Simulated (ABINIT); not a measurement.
The system is LiBr.

```
Br Li
1.0
     0.00000    2.75065    2.75065
     2.75065    0.00000    2.75065
     2.75065    2.75065    0.00000
Br Li
1 1
Direct
  0.50000 0.50000 0.50000
  0.00000 0.00000 0.00000
```

- Program: ABINIT 10.8.3 (patched build)
- Task: single point
- Functional: PBE
- Potentials or basis: JTH PAW PBE v2.0
- Cutoff: 408 eV
- k mesh: 8 × 8 × 8
- Occupations: fermi-dirac, width 0.05 eV
- Spin: no spin polarisation

On this cell: pressure 0.1 GPa; largest force zero by symmetry; band gap on the k mesh 4.93 eV, direct.

The same run follows on a disturbed copy (atoms moved at random, drawn with an rms of 0.05 Å):

```
CELL_PARAMETERS angstrom
0.00000 2.75065 2.75065
2.75065 0.00000 2.75065
2.75065 2.75065 0.00000
ATOMIC_POSITIONS crystal
Br 0.48086 0.51112 0.50882
Li 0.01860 0.99315 0.99891
```

What changes?

The energy moves by +1.9 meV/atom; pressure 0.2 GPa; largest force 0.063 eV/Å; band gap on the k mesh 4.92 eV, direct.

Forces in eV/Å, atoms in the order of the input:
```
Br  -0.040  0.040  0.028
Li   0.040 -0.040 -0.028
```

Stress tensor (GPa, compression positive):
```
0.26 0.00 0.00
0.00 0.26 0.00
0.00 0.00 0.18
```

Time and hardware: of two timed runs behind this (PBE single point; inputs of 2 atoms), the shorter needed 5.5 s of wall time and the longer 33 s, on one thread of Intel Xeon Platinum 8559C (Emerald Rapids). Launch command: `abinit run.abi > log 2>&1`. The hosts were shared, so the times are rough.
